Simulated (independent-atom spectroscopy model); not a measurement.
## X-ray fluorescence of CsCuO₂

Material: CsCuO₂, density 4.392 g/cm³ (from a cell in the Crystallography Open Database). Simulated primary fluorescence of a thick homogeneous sample (Sherman equation, xraylib cascade cross sections); no secondary enhancement or detector response. Only a fixed set of main lines is modelled (Kα, Kβ; from Sc Lℓ, Lη, Lα, Lβ1-4,6,15, Lγ1-3; from Gd Mα and Mβ, which are rough), and Siegbahn partners within 80 eV are merged at their weighted mean. Lines under 1 keV or 0.3 % are left out.

Conditions: 59.54 keV photons, incidence 30°, take-off 60° from the surface.

```tsv
energy (keV)	assignment	relative intensity	depth (μm)
4.285	Cs Lα1,2	0.62	6.6
4.620	Cs Lβ1	0.39	8.0
8.041	Cu Kα1,2	0.61	9.4
30.625	Cs Kα2	53.3	110
30.973	Cs Kα1	100.0	110
34.964	Cs Kβ1,3	33.5	130
35.819	Cs Kβ2	7.2	130
```

The depth is the 1/e sampling depth of each line in this geometry.

Q: How do the shares of the listed intensity compare with the atomic fractions?

A: Cs: 99.7 % of the intensity, 25.0 % of the atoms; Cu: 0.3 % of the intensity, 25.0 % of the atoms. Excitation, fluorescence yield and absorption in the matrix differ from line to line. No peak is listed for O (not excited, outside the range or under the cut).
